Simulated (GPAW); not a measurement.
GaP:

```
CELL_PARAMETERS angstrom
3.84172 0.00000 0.00000
-1.92086 3.32703 0.00000
0.00000 0.00000 6.33293
ATOMIC_POSITIONS crystal
Ga 0.33333 0.66667 0.00005
Ga 0.66667 0.33333 0.50005
P 0.33333 0.66667 0.37395
P 0.66667 0.33333 0.87395
```

Measurements of this composition are mostly on another form, of space group No. 216.

Program: GPAW 26.7.0. Alike in all runs: cell as given; smearing fermi-dirac 0.05 eV.

Problem. Order these runs on this cell by their band gap on the k mesh, lowest first.
A. level LDA; potentials or basis the program's PAW data sets (release 1.2.1) made for this functional, pw; spin off; k mesh 7 × 7 × 4; cutoff (eV) 500; maxiter 80
B. level vdW-DF2; potentials or basis GPAW PAW data sets (gpaw-data 1.2.1), pw; spin SOC, no magnetisation; k mesh 6 × 6 × 3; cutoff (eV) 600; maxiter 150; band path GMKGALHA,LM,KH; band points 60; spin axis theta (degrees) 0; spin axis phi (degrees) 0
C. level mBEEF; potentials or basis GPAW PAW data sets (gpaw-data 1.2.1), pw; spin SOC, no magnetisation; k mesh 6 × 6 × 3; cutoff (eV) 600; maxiter 150; band path GMKGALHA,LM,KH; band points 100; spin axis theta (degrees) 0; spin axis phi (degrees) 0

Solution. A (1.25 eV), B (1.43 eV), C (1.90 eV).

Caveats: spin-orbit coupling was added after a scalar SCF, so levels and gaps hold it while energy, forces, pressure and moments don't (some runs); this program's spin-orbit splittings come out too wide for heavy elements (some runs); an odd mesh through Γ misses points on the zone boundary, where band edges often lie (some runs).

A k mesh can miss the band edges, odd and even meshes differently.

Runs at the PBE level aren't shown here.

Wall-clock times with 4 atoms in the input: LDA single point, 13 s on one thread of Arm Neoverse V2; vdW-DF2 band structure, 65 s on one thread of Arm Neoverse V1; mBEEF band structure, 5.1 min on one thread of Arm Neoverse V1. The times give a sense of scale, and aren't a controlled comparison. The hosts were shared with other jobs, which can slow a run.
